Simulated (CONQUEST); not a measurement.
## MgSe under changes of volume

One of the cells (20.246 Å³/atom); the others are scaled copies at fixed shape and fractional positions:

```xyz
4
Lattice="3.8544 0.0000 0.0000 0.0000 3.8544 0.0000 0.0000 0.0000 5.4510" Properties=species:S:1:pos:R:3 pbc="T T T"
Se    0.0000    0.0000    2.7255
Se    1.9272    1.9272    0.0000
Mg    0.0000    0.0000    0.0000
Mg    1.9272    1.9272    2.7255
```

```yaml
Program: CONQUEST 1.3
Functional: PBEsol
Potentials_or_basis: PseudoDojo NC PBEsol, DZP, grid of 36 × 36 × 60 points
k_mesh: 7 × 7 × 5
Occupations: fermi-dirac, width 0.05 eV
Spin: no spin polarisation
```

```csv
volume (Å³/atom),energy over the lowest point (meV/atom),pressure (GPa),gap on the mesh (eV)
19.031,39.59,7.2,1.75
19.436,?,?,?
19.841,13.46,3.8,1.69
20.246,5.70,2.4,1.66
20.651,1.17,1.3,1.63
21.056,0.00,-0.3,1.60
21.461,2.57,-1.4,1.56
```

What does the run at 19.436 Å³/atom give?

Energy over the lowest point 24.80 meV/atom; pressure 5.2 GPa; gap on the mesh 1.72 eV.

Worked out: A Birch-Murnaghan fit of order 3 (a polynomial in V^(-2/3)) to the other rows has its minimum at 20.97 Å³/atom with B0 = V·E''(V) = 71 GPa (rough, since the energies scatter). It gives 24.89 meV/atom at 19.436 Å³/atom, against the run's 24.80, and -dE/dV = 5.2 GPa, against 5.2. A straight line through the other rows of the gap, of slope -1.55 eV per unit of ln V, gives 1.72 eV, against the run's 1.72.

Energies are extrapolated to zero smearing.

Caveats: an odd mesh through Γ misses points on the zone boundary, where band edges often lie; the basis of atomic orbitals isn't converged, which shifts pressures, moduli and gaps; the run breaks the cell's symmetry a little (some runs). Spin-orbit coupling on Se is left out.

Time and hardware: 7 timed runs behind this (PBEsol equation of state) took 32 to 36 s of wall time each (median 35 s), on one thread of Intel Xeon 6975P-C (Granite Rapids). Launch command: `OMP_NUM_THREADS=1 Conquest`. The hosts were shared with other jobs.
